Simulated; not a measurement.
## Lu2InNi2: what a change of scf.occupations.method, scf.occupations.width, basis.ecutwfc does

Computed with a plane-wave PAW code (scalar-relativistic, PAW set soft_2): PBE, no spin polarisation, 420 eV cutoff, k-mesh 3×3×3. These are the settings of the reference run.

Cell:

```
cell
1.0
    -7.7445    0.0000    0.0000
     1.9361    7.0454   -3.5906
     1.9361   -7.0454   -3.5906
In Lu Ni
4 8 8
Direct
  0.2500 0.5000 0.5000
  0.0000 0.0000 0.0000
  0.7500 0.5000 0.5000
  0.5000 0.0000 0.0000
  0.3750 0.3899 0.1101
  0.1250 0.8899 0.6101
  0.8750 0.3899 0.1101
  0.6250 0.8899 0.6101
  0.3750 0.1101 0.3899
  0.1250 0.6101 0.8899
  0.8750 0.1101 0.3899
  0.6250 0.6101 0.8899
  0.2500 0.3016 0.6984
  0.0000 0.8016 0.1984
  0.7500 0.3016 0.6984
  0.5000 0.8016 0.1984
  0.5000 0.1984 0.8016
  0.2500 0.6984 0.3016
  0.0000 0.1984 0.8016
  0.7500 0.6984 0.3016
```

The reference run of this cell is solved again as a single point with these keys changed:

| key | reference run | changed run |
| --- | --- | --- |
| scf.occupations.method | gaussian | cold |
| scf.occupations.width | 0.05 | 0.001 |
| basis.ecutwfc | 420 | 58.8 Ry |

Q: How far do the results move?

A: 

```
                                    quantity  reference run  changed run
energy, changed less reference (meV an atom)              0         -1.6
                              pressure (GPa)            0.0          0.0
                        largest force (eV/Å)           0.05         0.06
                        gap on the mesh (eV)           0.00         0.00
```

The energy moves by 1.6 meV an atom (0.03 eV for the cell). It took 10 iterations from the trained starting density.

Caveats: the reference run: a metal with Cr, Mn, Fe, Co or Ni was run without spin, and may be magnetic; a single point, atoms not relaxed again.

Time and hardware: 3 timed runs behind this (inputs of 5 to 20 atoms) took 14 to 41 s of wall time each, on 8 threads of Arm Neoverse V2. Among them: PBE single point (20 atoms), 14 s; PBE cell relaxation (5 atoms), 41 s. Launch command: `dft run input.yaml --threads 8 --pin off --max-ram 14336MiB --backend cpu --events-out ev --progress --plain --runs-dir out`. The times give a sense of scale, and aren't a controlled comparison. The hosts were shared with other jobs. The program was a development build.
